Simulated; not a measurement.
# TiAu: relaxation of cell and atoms with r2SCAN

Crystal: TiAu.

```
Au Ti
1.0
     3.25400    0.00000    0.00000
     0.00000    3.25400    0.00000
     0.00000    0.00000    3.25400
Au Ti
1 1
Direct
  0.00000 0.00000 0.00000
  0.50000 0.50000 0.50000
```

Measurements of this composition are mostly on another form, of space group No. 51.

```
Program               : unnamed code
Task                  : relaxation of cell and atoms
Functional            : r2SCAN
Potentials or basis   : built-in PAW
Cutoff                : 500 eV (not typed: the program's choice for these potentials)
k mesh                : 8 × 8 × 8
Occupations           : fermi-dirac, width 0.05 eV
Spin                  : no spin polarisation
Target pressure (GPa) : 0
```

```json
{
  "Relaxed volume": "17.03 Å³/atom",
  "Relaxed cell": "a = 3.242 Å, b = 3.242 Å, c = 3.242 Å, α = 90.00°, β = 90.00°, γ = 90.00°",
  "Space group after relaxing (to 0.05 Å)": "Pm-3m (No. 221)",
  "Energy gained by relaxing": "1.1 meV/atom",
  "Ionic steps": "4",
  "Pressure after relaxing": "0.0 GPa",
  "Band gap on the k mesh": "none (metal or under the smearing width)"
}
```

Step by step:
```
step  energy change (eV)  largest force (eV/Å)  volume (Å³)
   1              0.0000                0.0000        34.46
   2             -0.0024                0.0000        34.08
   3             -0.0024                0.0000        34.06
   4             -0.0022                0.0000        34.06
```

Final structure:
```cif
data_structure
_symmetry_space_group_name_H-M 'P 1'
_symmetry_Int_Tables_number 1
_cell_length_a 3.2416
_cell_length_b 3.2416
_cell_length_c 3.2416
_cell_angle_alpha 90.000
_cell_angle_beta 90.000
_cell_angle_gamma 90.000
_cell_volume 34.06
loop_
_atom_site_label
_atom_site_type_symbol
_atom_site_fract_x
_atom_site_fract_y
_atom_site_fract_z
_atom_site_occupancy
Au1 Au 0.00000 0.00000 0.00000 1
Ti1 Ti 0.50000 0.50000 0.50000 1
```

Levels at points of the mesh, in eV from the Fermi level:
| k point | band 14 | band 15 | band 16 | band 17 | band 18 | band 19 |
| --- | --- | --- | --- | --- | --- | --- |
| (0.00, 0.00, 0.00) | -4.70 | 0.27 | 0.27 | 2.04 | 2.04 | 2.04 |
| (0.00, 0.00, -0.50) | -4.15 | -2.65 | -0.84 | 0.26 | 0.26 | 1.50 |
| (0.00, -0.50, -0.50) | -2.24 | -0.50 | -0.50 | 0.73 | 2.01 | 2.01 |
| (-0.50, -0.50, -0.50) | -2.06 | -2.06 | -2.06 | 2.29 | 2.29 | 2.46 |

It took 8.8 s on 2 threads of Arm Neoverse V1, with other jobs on the host, peak memory 0.39 GiB.

Caveat: the plane-wave basis is chosen anew once the cell has moved, so the energies of steps on either side of that aren't comparable; the PAW data sets come from PBE, with cores solved anew for the run's functional, which leaves a small shift of forces and pressure. The run has no spin-orbit coupling, so splittings on Au are missing.
